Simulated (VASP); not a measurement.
TaSe2:

```
Ta Se
1.0
     3.50985    0.00000    0.00000
    -1.75492    3.03962    0.00000
     0.00000    0.00000    6.59960
Ta Se
1 2
Direct
  0.00000 0.00000 0.00000
  0.33333 0.66667 0.24661
  0.66667 0.33333 0.75339
```

The cell is a database's computed one.

| Item | Value |
| --- | --- |
| Program | VASP 6.6.1 |
| Task | relaxation of cell and atoms |
| Functional | BLYP |
| Dispersion | D4 |
| Potentials or basis | VASP PAW PBE potentials, release 64 (Ta_pv, Se) |
| Cutoff | 600 eV |
| k mesh | 9 × 9 × 4 |
| Occupations | fermi-dirac, width 0.05 eV |
| Spin | no spin polarisation |

At the start: pressure 2.2 GPa; volume 23.47 Å³/atom.

Q: How do energy, volume and symmetry change on relaxing?

A: Over 11 steps the energy falls by 23.4 meV/atom and the volume is 22.25 Å³/atom (-5.2 %); space group P-3m1 (No. 164, to 0.05 Å).

Step by step:
```tsv
step	energy change (eV)	largest force (eV/Å)	pressure (GPa)	volume (Å³)
1	0.0000	0.6518	2.22	70.41
2	0.0143	0.3849	-4.12	73.78
3	-0.0182	0.1864	-0.67	71.82
4	-0.0275	0.1859	-0.64	71.30
5	-0.0508	0.1829	-0.45	69.76
6	-0.0646	0.1464	0.47	66.65
7	-0.0663	0.1713	0.20	67.46
8	-0.0611	0.3439	-1.85	67.27
9	-0.0689	0.0181	-0.57	67.39
10	-0.0673	0.0014	0.85	65.82
11	-0.0702	0.0097	-0.01	66.76
```

Final structure:
```
CELL_PARAMETERS angstrom
3.52802 0.00000 0.00000
-1.76401 3.05536 0.00000
0.00000 0.00000 6.19298
ATOMIC_POSITIONS crystal
Ta 0.00000 0.00000 0.00000
Se 0.33333 0.66667 0.26699
Se 0.66667 0.33333 0.73301
```

Caveat: the PAW data sets were made with another functional, which shifts forces and pressure a little.

Run time: the BLYP+D4 cell relaxation behind this (3 atoms in its input) took 4.6 min of wall time on one MPI rank of Intel Xeon 6975P-C (Granite Rapids). The command was `mpirun -np 1 vasp_std > vasp.out`. The host was shared with other jobs.
